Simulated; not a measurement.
# Calculated ⁶⁷Zn nuclear quadrupole resonance for ZnH₂S₂O₈

Cell: a computed structure from the Materials Project (it need not be an observed phase), atoms as given.

Space group P2_1/c (No. 14); a = 4.9761, b = 8.3772, c = 8.3146 Å, β = 117.13°.

| site | Wyckoff | site symmetry | x | y | z |
| --- | --- | --- | --- | --- | --- |
| Zn | 2a | -1 | 0.0000 | 0.5000 | 0.5000 |
| H | 4e | 1 | 0.5565 | 0.9794 | 0.3432 |
| S | 4e | 1 | 0.3387 | 0.6765 | 0.2797 |
| O11 | 4e | 1 | 0.0840 | 0.6230 | 0.3084 |
| O13 | 4e | 1 | 0.6970 | 0.1546 | 0.7788 |
| O17 | 4e | 1 | 0.6332 | 0.8496 | 0.9373 |
| O21 | 4e | 1 | 0.6697 | 0.4164 | 0.8860 |

One atom of each set is listed.

All values are calculated (DFT, r2SCAN, plane waves and PAW, scalar-relativistic, 500 eV cutoff, Γ-centred 6×3×4 k-points, Fermi–Dirac smearing 0.02 eV), not measured.

⁶⁷Zn: I = 5/2, Q = 122.0 mb (year-2017 value). Static lattice, zero field.

Question: Predict the zero-field ⁶⁷Zn lines of each site.

Answer: For I = 5/2 and η = 0 the lines are 3|C_Q|/20 and twice that; η pulls their ratio below 2.

| site | atoms | V_zz (10²¹ V/m²) | C_Q (MHz) | η | line frequencies (MHz) |
| --- | --- | --- | --- | --- | --- |
| Zn | 2 | 3.22 | 9.50 | 0.11 | 1.44, 2.84 |

At this cell the principal stresses reach 5 GPa in size with r2SCAN, which can matter for small gradients. The largest force is 0.5 eV/Å, so the atoms aren't at the calculated equilibrium and relaxing them would move these values. With these PAW files V_zz is typically within 2 to 3 % of all-electron values, but misses above 10 % occur on Zn.

Run time: the run behind this (26 atoms in its input) took 2.5 min (wall time) on one thread of Arm Neoverse V2. The command was `dft run input.yaml --threads 1 --pin off --max-ram 2560MiB --backend cpu --events-out ev --progress --plain --runs-dir out`. The host was shared, so the time is rough. The program was a development build.
